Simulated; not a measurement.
# O-17 NMR of the central transition in CaMgAsO4F

Cell: a computed structure from the Materials Project (it need not be an observed phase).

Space group Cc (No. 9); a = 6.7995, b = 9.0547, c = 7.2067 Å, β = 113.51°.

```
site  Wyckoff  site symmetry       x       y       z
  Ca       4a              1  0.4972  0.3326  0.2424
  Mg       4a              1  0.4962  0.9992  0.0005
  As       4a              1  0.4971  0.3210  0.7494
  O7       4a              1  0.8171  0.0609  0.0781
  O8       4a              1  0.6113  0.2142  0.6203
  O9       4a              1  0.3832  0.2140  0.8792
 O10       4a              1  0.1747  0.9394  0.9228
   F       4a              1  0.4948  0.9177  0.7495
```

One atom of each set is listed; the run and its k-mesh use a cell of 16 atoms with edges of 5.66, 5.66, 7.21 Å.

Computed with an electronic-structure code: DFT, r2SCAN, plane waves and PAW, scalar-relativistic, 500 eV cutoff, Γ-centred 5×5×4 k-points, Fermi–Dirac smearing 0.02 eV.

O-17 has I = 5/2 and Q = -25.58 mb (Pyykkö 2018); at 21.1 T its Larmor frequency is ν₀ = 121.8 MHz. Only the quadrupole interaction is simulated: positions count from each site's isotropic chemical shift, and J coupling is left out, as are shift anisotropy and dipolar coupling, which fast spinning averages.

Question: What does the O-17 spectrum (fast magic-angle spinning) show for each site?

Answer: 

```csv
site,first shell,C_Q (MHz),η,P_Q (MHz),δ_QIS (ppm),breadth (kHz)
O7,"1 As at 1.72 Å, 1 Mg at 2.10 Å, angle 136°; also 2 Ca at 2.45–3.26 Å",-8.16,0.05,8.16,-26.9,7.15
O8,"1 As at 1.73 Å, 1 Mg at 2.13 Å; also 2 Ca at 2.45–2.73 Å",-8.33,0.04,8.33,-28.0,7.42
O9,"1 As at 1.73 Å, 1 Mg at 2.15 Å; also 2 Ca at 2.44–2.64 Å",-8.21,0.05,8.22,-27.3,7.23
O10,"1 As at 1.72 Å, 1 Mg at 2.10 Å, angle 135°; also 2 Ca at 2.48–3.15 Å",-8.09,0.02,8.09,-26.5,6.95
```

δ_QIS = −(ν_Q²/30ν₀²)[I(I+1) − 3/4](1 + η²/3) × 10⁶ ppm with ν_Q = 3|C_Q|/[2I(2I−1)]; it falls as 1/B₀² in ppm, and the breadth as 1/B₀ in kHz.

At O7, O8, O9 and O10 V_zz points along the shorter of its two bonds, to As (within 4°) in each case.

At this cell the r2SCAN pressure is -6 GPa, so with r2SCAN the cell would shrink if it were relaxed. The entry's cell may itself be off. The largest force is 0.9 eV/Å, so the atoms aren't at the calculated equilibrium and relaxing them would move these values.

The run took 2.2 min of wall time (2.2 min of CPU time) and 1.1 GiB at its peak, on 1 thread of Arm Neoverse V2 (aarch64; 8 cores open to the job, memory cap 2.5 GiB, no GPU), a shared host with a load of 0.2 a core.
